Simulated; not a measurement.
Bi2O3 (P-3m1) from a database of computed structures, relaxed with r2SCAN+rVV10. Space group P-3m1 (No. 164), trigonal; conventional cell a = 3.851 Å, c = 5.895 Å, 15.14 Å³ an atom. Bi is surrounded by 7 O at 2.29–2.65 Å; O is surrounded by 4 Bi at 2.29–2.34 Å; O is surrounded by 6 Bi at 2.65 Å.

```
Bi O
1.0
     3.85111    0.00000    0.00000
    -1.92556    3.33516    0.00000
     0.00000    0.00000    5.89544
Bi O
2 3
Direct
  0.66667 0.33333 0.75672
  0.33333 0.66667 0.24328
  0.66667 0.33333 0.36850
  0.33333 0.66667 0.63150
  0.00000 0.00000 0.00000
```

4 runs of a plane-wave code on this cell differ in the functional (and in the settings that go with it). Levels are in eV from each run's valence top; v1 is the last filled band, c1 the first empty one.

Run A, mean stress 0.0 GPa (compression positive):

| point | v5 | v3 | v1 | c1 | c2 | c3 |
| --- | --- | --- | --- | --- | --- | --- |
| Γ | -3.22 | -2.61 | -0.43 | 3.14 | 5.24 | 5.24 |
| M | -3.16 | -2.48 | 0.00 | 3.77 | 5.34 | 6.34 |
| K | -2.34 | -1.75 | -0.82 | 4.94 | 5.24 | 5.24 |
| A | -3.26 | -2.56 | -0.91 | 2.25 | 4.02 | 4.02 |

Run B, mean stress 0.0 GPa (compression positive):

| point | v5 | v3 | v1 | c1 | c2 | c3 |
| --- | --- | --- | --- | --- | --- | --- |
| Γ | -3.26 | -2.64 | -0.42 | 3.83 | 5.95 | 5.95 |
| M | -3.21 | -2.51 | 0.00 | 4.48 | 6.07 | 7.06 |
| K | -2.37 | -1.77 | -0.83 | 5.66 | 5.96 | 5.96 |
| A | -3.31 | -2.59 | -0.91 | 2.93 | 4.72 | 4.72 |

Run C, mean stress +1.5 GPa (compression positive):

| point | v5 | v3 | v1 | c1 | c2 | c3 |
| --- | --- | --- | --- | --- | --- | --- |
| Γ | -2.89 | -2.31 | -0.43 | 2.54 | 4.61 | 4.61 |
| M | -3.01 | -2.18 | 0.00 | 3.17 | 4.65 | 5.64 |
| K | -2.10 | -1.50 | -0.77 | 4.26 | 4.60 | 4.60 |
| A | -2.93 | -2.26 | -0.81 | 1.73 | 3.43 | 3.43 |

Run D, mean stress +5.6 GPa (compression positive):

| point | v5 | v3 | v1 | c1 | c2 | c3 |
| --- | --- | --- | --- | --- | --- | --- |
| Γ | -2.69 | -2.21 | -0.41 | 2.29 | 4.22 | 4.22 |
| M | -2.91 | -2.07 | 0.00 | 2.87 | 4.26 | 5.22 |
| K | -1.94 | -1.38 | -0.74 | 3.92 | 4.19 | 4.19 |
| A | -2.74 | -2.16 | -0.76 | 1.43 | 3.07 | 3.07 |

Question: Match the runs to PBE, r2SCAN, HSE06, PBE0.

Answer: A is HSE06, B is PBE0, C is r2SCAN, D is PBE. In order of the gap: PBE 1.13, r2SCAN 1.48, HSE06 1.97, PBE0 2.64 eV.

The values are computed, spin-unpolarised, and not measurements.

Spin-orbit coupling is left out; in compounds of Pb, Bi, Tl or Hg it can lower a gap by up to about 1 eV, split its edges or invert the bands.

The program warns that its thresholds are loose for a hybrid's stress.

The meshes of the hybrids are coarse, so their gaps aren't converged to the digits shown.

Run times: 6 timed runs behind this (inputs of 5 atoms) took 2.8 to 72 s of wall time each (median 27 s), on 4 threads of Arm Neoverse V2. Of these: PBE band structure, 2.8 s; r2SCAN single point, 5.6 s; r2SCAN+rVV10 relaxation, 37 s; HSE06 single point, 72 s; PBE0 single point, 72 s. Launch command: `dft run input.yaml --threads 4 --pin off --max-ram 6451MiB --backend cpu --events-out ev --progress --plain --runs-dir out`. Each time covers all that its run computed. The hosts were shared, so the times are rough. The program was a development build.
